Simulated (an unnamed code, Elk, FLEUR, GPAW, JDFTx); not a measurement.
Pb: energy against volume and a worked fit

The structure is cubic, space group Fm-3m (No. 225). The conventional cell has a = 4.950 Å, b = 4.950 Å, c = 4.950 Å, α = 90.00°, β = 90.00°, γ = 90.00°. Pb (site symmetry m-3m) has 12 Pb at 3.50 Å as nearest neighbours.

The cell was scaled at fixed shape and fractions and run with Elk, all-electron APW+lo, large basis; LDA, k mesh 9 × 9 × 9 on the cell of 1 atom, fermi-dirac occupations of 0.05 eV, no spin polarisation, no spin-orbit coupling. Energies are those that the program minimises, any entropy of the smearing included. For a metal such a mesh isn't converged to the digits shown.

| V (Å³/atom) | energy over the lowest row (meV/atom) |
| --- | --- |
| 28.5032 | 1.62 |
| 29.1097 | 0.00 |
| 29.7161 | 2.61 |
| 30.3226 | ? |
| 30.9290 | 18.53 |
| 31.5355 | 30.82 |
| 32.1419 | 45.65 |

Q: Fit the third-order Birch-Murnaghan form, give V0, B0 and B′, and predict the energy left open.

A: With y = (V0/V)^(2/3), E = E0 + (9 V0 B0/16) [(y - 1)³ B′ + (y - 1)² (6 - 4y)]. Least squares through the rows shown give V0 = 29.0249 Å³/atom, E0 = -0.04 meV, B0 = 54.66 GPa (1 eV/Å³ = 160.218 GPa) and B′ = 5.56, with a largest miss of 0.04 meV. At V = 30.3226 the form with these constants gives 8.95 meV; the run gave 9.00 meV an atom. Other set-ups at this level, from all their volumes (Å³/atom, GPa): FLEUR, all-electron, FLAPW: V0 28.976, B0 53.34; GPAW, PAW data sets generated for this functional: V0 28.856, B0 55.39; JDFTx, PseudoDojo-SR-LDA-0.4.1-standard: V0 28.985, B0 54.59; the unnamed code, all-electron LAPW, scalar-relativistic: V0 28.997, B0 54.52. Measured volume: 30.32 Å³/atom at 298.15 K (COD entry, doi:10.1063/1.1698520), so the fit lies -4.3 % from it. The runs are for a static lattice.

Wall-clock times, where recorded: LDA equation of state in the unnamed code, 23 s on one thread of Arm Neoverse V1. Each time covers all that its run computed. The hosts were shared with other jobs. The unnamed code was a development build.
